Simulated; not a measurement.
A series in volume scale on InTe

Periodic Kohn-Sham DFT of a crystal at fixed atoms, scaled to volume_scale times the given cell; pressure positive in compression, energy less spherical unpolarised free atoms, largest_vzz the field gradient of largest size among the nuclei. The results are calculated, by an electronic-structure code.

The cell before it is scaled or strained (space group Fm-3m, No. 225):
```
CELL_PARAMETERS angstrom
0.00000 2.88500 2.88500
2.88500 0.00000 2.88500
2.88500 2.88500 0.00000
ATOMIC_POSITIONS crystal
In 0.00000 0.00000 0.00000
Te 0.50000 0.50000 0.50000
```

Settings of every row: method all-electron PAW; functional PBEsol; relativity scalar; k mesh 10x10x10; filling fermi-dirac; smearing width 0.03 eV; nucleus gaussian.

Atom start moment: 0 on all atoms.

Limits: all rows lie far from zero pressure; no spin-orbit coupling on heavy atoms.

| row | volume scale | V (Å³/atom) | pressure (GPa) |
| --- | --- | --- | --- |
| 1 | 0.94 | 22.572 | 23.916 |
| 2 | 0.96 | 23.052 | 20.911 |
| 3 | 0.98 | 23.532 | 18.13 |
| 4 | 0.99 | 23.772 | 16.84 |
| 5 | 1 | 24.013 | 15.615 |
| 6 | 1.01 | 24.253 | 14.451 |
| 7 | 1.02 | 24.493 | ? |
| 8 | 1.04 | 24.973 | 11.302 |
| 9 | 1.06 | 25.453 | 9.472 |

Question: what pressure should row 7 give?

Worked fit of pressure. Take u = (V_r/V)^(2/3) − 1 with V_r = 23.892 Å³ an atom, which is twice the finite (Eulerian) strain; such expansions in the strain, on which the Birch-Murnaghan equation of state is built, carry the rest volume and the bulk modulus. The shown rows have u = 0.03862, 0.02415, 0.01017, 0.00336, -0.00336, -0.00995, -0.02907, -0.04132. Least squares give pressure = 16.2264 + 182.179 × u + 448.09 × u² GPa; a straight line predicts inner rows, each left out in turn, worse (root mean square 0.24 against 0.015 GPa). The rows lie off it by -0.014, 0.024, 0.004, -0.004, -0.004, -0.007, -0.007, 0.008 (root mean square 0.011 GPa). The withheld row has u = -0.01643, so the fit gives 16.2264 + 182.179 × (-0.01643) + 448.09 × (-0.01643)² = 13.354 GPa.

The calculation gave 13.345 GPa. The fit lies 0.009 GPa (0.062 % of the column's range) above it; its largest miss of a shown row is 0.024 GPa.

Timing: 9 timed runs behind this (inputs of 2 atoms) took 4.6 to 13 s of wall time each (median 5.7 s), on one thread of Arm Neoverse V2 or Intel Xeon 6975P-C (Granite Rapids). Launch command: `dft run input.yaml --threads 1 --pin off --max-ram 3072MiB --backend cpu --events-out ev --progress --plain --runs-dir out`. The hosts were shared, so the times are rough. The program was a development build.
